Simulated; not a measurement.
The system is NbRu3.

```xyz
4
Lattice="3.8851 0.0000 0.0000 0.0000 3.8851 0.0000 0.0000 0.0000 3.8851" Properties=species:S:1:pos:R:3 pbc="T T T"
Ru    1.9426    0.0000    1.9426
Ru    1.9426    1.9426    0.0000
Ru    0.0000    1.9426    1.9426
Nb    0.0000    0.0000    0.0000
```

The cell comes from a database or a generator and needn't be the stable form of this composition.

Base run:

```yaml
Program: an electronic-structure code
Functional: PBEsol
Potentials_or_basis: all-electron LAPW, non-relativistic
Cutoff: 242 eV
Density_cutoff: 967 eV
Basis_error_allowed: 0.002 eV/atom
k_mesh: 7 × 7 × 7
Occupations: fermi-dirac, width 0.05 eV
Spin: no spin polarisation
```

Its results: pressure -1.8 GPa.

Problem. The run is repeated on the same cell with these changes: potentials or basis from all-electron LAPW, non-relativistic to all-electron LAPW, scalar-relativistic; k mesh from 7 × 7 × 7 to 5 × 5 × 5. What comes out?

Solution. Pressure -7.0 GPa.

Caveats: relativity is left out, which matters for the heavier elements (some runs); the k mesh is thin for a metal, which can move the energy by tens of meV per atom (some runs).

Not every run made on this cell is shown here.

Of two timed runs behind this (PBEsol band structure; inputs of 4 atoms), the shorter took 12 s of wall time and the longer 20 s, on 2 threads of Arm Neoverse V2. Launch command: `dft run input.yaml --threads 2 --pin off --max-ram 8192MiB --backend cpu --events-out ev --progress --plain --runs-dir out`. The hosts were shared, so the times are rough. The program was a development build.
